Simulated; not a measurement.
# CdS: other elements on the same sites

The task here is to estimate one member of a computed series from the others.

Program: an electronic-structure code. Level of theory: DFT PBE, scalar-relativistic, plane waves, PAW. These are calculated values, not measurements.

## The structure to begin with

Symmetry: F-43m, No. 216, cubic system. The conventional cell has a = 5.926 Å, b = 5.926 Å, c = 5.926 Å, α = 90.00°, β = 90.00°, γ = 90.00°. Around Cd (site symmetry -43m) lie 4 S at 2.57 Å. Around S (site symmetry -43m) lie 4 Cd at 2.57 Å.

As a file:

```xyz
2
Lattice="0.0000 2.9629 2.9629 2.9629 0.0000 2.9629 2.9629 2.9629 0.0000" Properties=species:S:1:pos:R:3 pbc="T T T"
Cd    0.0000    0.0000    0.0000
S     1.4814    1.4814    1.4814
```

It goes back to an entry of the Materials Project.

This cell was relaxed beforehand with the same method: volume 26.01 Å³/atom, gap on the mesh 1.04 eV.

The first run:

Contents of input.yaml:

```yaml
crystal:
  lattice:
    - [0.0, 2.9470291166, 2.9470291166]
    - [2.9470291166, 0.0, 2.9470291166]
    - [2.9470291166, 2.9470291166, 0.0]
  atoms:
    - { symbol: Ag, position: [0.0, 0.0, 0.0] }
    - { symbol: Cl, position: [0.25, 0.25, 0.25] }
basis:
  ecutwfc: 420
kpoints:
  mp_grid: { grid: [6, 6, 6] }
hamiltonian:
  xc: pbe
scf:
  occupations: { method: gaussian, width: 0.1 }
output:
  forces: true
  stress: true
  eigenvalues: true
```

Steps of the session up to this table: Quick check of gap, pressure and forces (AgCl); Relaxing cell and atoms (AgCl); Second relaxation (AgCl); Seeking the band edges (AgCl); Quick check of gap, pressure and forces (HgO); Rough relaxation on the coarse mesh (HgO); The relaxation (HgO).

One table of the session follows, with a row left open; its other results are not shown here.

It belongs to the step «The crystals compared». Lengths are those of the vectors of the cell that was run:

```
           swap  volume (Å³/atom)  a (Å)  b (Å)  c (Å)  ΔH_f (eV/atom)
           none             26.01  4.190  4.190  4.190          -0.658
        Cd → Ba                 ?      ?      ?      ?               ?
        Cd → Ca             31.34  4.459  4.459  4.459          -1.906
Cd → Ag, S → Cl             27.81  4.285  4.285  4.285          -0.476
 Cd → Hg, S → O             18.51  3.741  3.741  3.741          -0.172
```

Estimate the missing values for Cd → Ba.

The run gave: volume (Å³/atom): 43.54; a (Å): 4.975; b (Å): 4.975; c (Å): 4.975; ΔH_f (eV/atom): -1.904. In the column «volume (Å³/atom)» it is the highest.

Lengths are those of the computed cell. Formation energies count from the elements' standard states in the same functional (gases as molecules), at zero temperature and without zero-point motion. Rows of earlier swaps come from the sessions before.

Cost: 13 timed runs behind this (inputs of 2 atoms) took 1.7 to 24 s of wall time each (median 8.7 s), on one thread of AMD EPYC 9R45 (Zen 5), where recorded. Of these: PBE single point (2 runs), 1.7 to 2.4 s each; PBE cell relaxation (7 runs), 2.8 to 24 s each. The times give a sense of scale, and aren't a controlled comparison. Some hosts were shared, and the program was a development build.
